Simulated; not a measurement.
Structures of SbPd: which is lowest?

Plane-wave DFT with scalar-relativistic PAW potentials, cutoff 420 eV, Γ-centred meshes chosen by cell and gap, Gaussian smearing with energies taken to zero width. Every cell was relaxed (cell and atoms) in a run of its own, within the symmetry of its start. Functional: PBE.

Relaxed structures (starts from databases or built by putting these elements on another compound's sites):
A. R-3m, 6 atoms in the computed cell, a = 3.880 Å, c = 9.852 Å; sites (symmetry × multiplicity) Pd -3m × 3, Sb -3m × 3; start: built
B. Pm-3m, 2 atoms in the computed cell, a = 3.413 Å; sites (symmetry × multiplicity) Sb m-3m × 1, Pd m-3m × 1; start: built
C. P6_3/mmc, 4 atoms in the computed cell, a = 4.144 Å, c = 5.683 Å; sites (symmetry × multiplicity) Sb -6m2 × 2, Pd -3m. × 2; start: database

Question: Rank them by energy. Could pressure change the order?

Answer:
```csv
structure,group,E − E(lowest) (meV/atom),V (Å³/atom),gap on mesh (eV)
C,P6_3/mmc,0.0,21.13,0.00
B,Pm-3m,169,19.87,0.00
A,R-3m,189,21.40,0.00
```

C is lowest, 169 meV/atom under B. B is denser by 1.26 Å³/atom, so pressure favours it: ΔE/ΔV, with ΔE in eV and 1 eV/Å³ = 160.2 GPa, gives about 21 GPa for equal enthalpy if both cells were rigid; at such pressures compression changes ΔV much, so this is a scale only. Other structures may lie lower than all of these, and vibrations aren't counted.

Spin-orbit coupling is left out, which matters for the bands of heavy elements.

Timing: 3 timed runs behind this (PBE cell relaxation; inputs of 2 to 6 atoms) took 63 s to 4.1 min of wall time each, on one thread of Arm Neoverse V1 or Intel Xeon at 2.6 GHz (Ice Lake). Launch command: `dft run input.yaml --threads 1 --pin off --max-ram 2560MiB --backend cpu --events-out ev --progress --plain --runs-dir out`. The hosts were shared, so the times are rough. The program was a development build.
